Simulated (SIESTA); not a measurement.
The system is BeSe.

```
Se Be
1.0
     0.00000    2.53500    2.53500
     2.53500    0.00000    2.53500
     2.53500    2.53500    0.00000
Se Be
1 1
Direct
  0.75000 0.75000 0.75000
  0.00000 0.00000 0.00000
```

Base run:

| Quantity | Value |
| --- | --- |
| Program | SIESTA 5.4.2 |
| Functional | AM05 |
| Potentials or basis | PseudoDojo 0.4 standard (PBEsol files) |
| Basis | DZP (energy shift 0.003 Ry; two zetas on semicore shells) |
| Grid cutoff | 800 Ry |
| Energy shift | 0.003 Ry |
| k mesh | 9 × 9 × 9 |
| Occupations | fermi-dirac, width 0.05 eV |
| Spin | no spin polarisation |

Its results: band gap on the k mesh 2.78 eV, indirect (least direct gap 5.03 eV); pressure 3.8 GPa.

**Question.** The run is repeated on the same cell with these changes: functional from AM05 to PBEsol. What comes out?

**Answer.** Band gap on the k mesh 2.72 eV, indirect (least direct gap 4.97 eV); pressure 3.6 GPa.

Caveats: short orbitals over semicore shells can move pressures by several GPa; the basis of atomic orbitals isn't converged, which shifts pressures, moduli and gaps; the potentials were made for another functional, which shifts forces and pressure (some runs).

A k mesh can miss the band edges.

Wall time of the runs with 2 atoms in the input: PBEsol band structure, 27 s; AM05 band structure, 27 s. They ran on one thread of Arm Neoverse V2. The times give a sense of scale, and aren't a controlled comparison. The hosts were shared, so the times are rough.
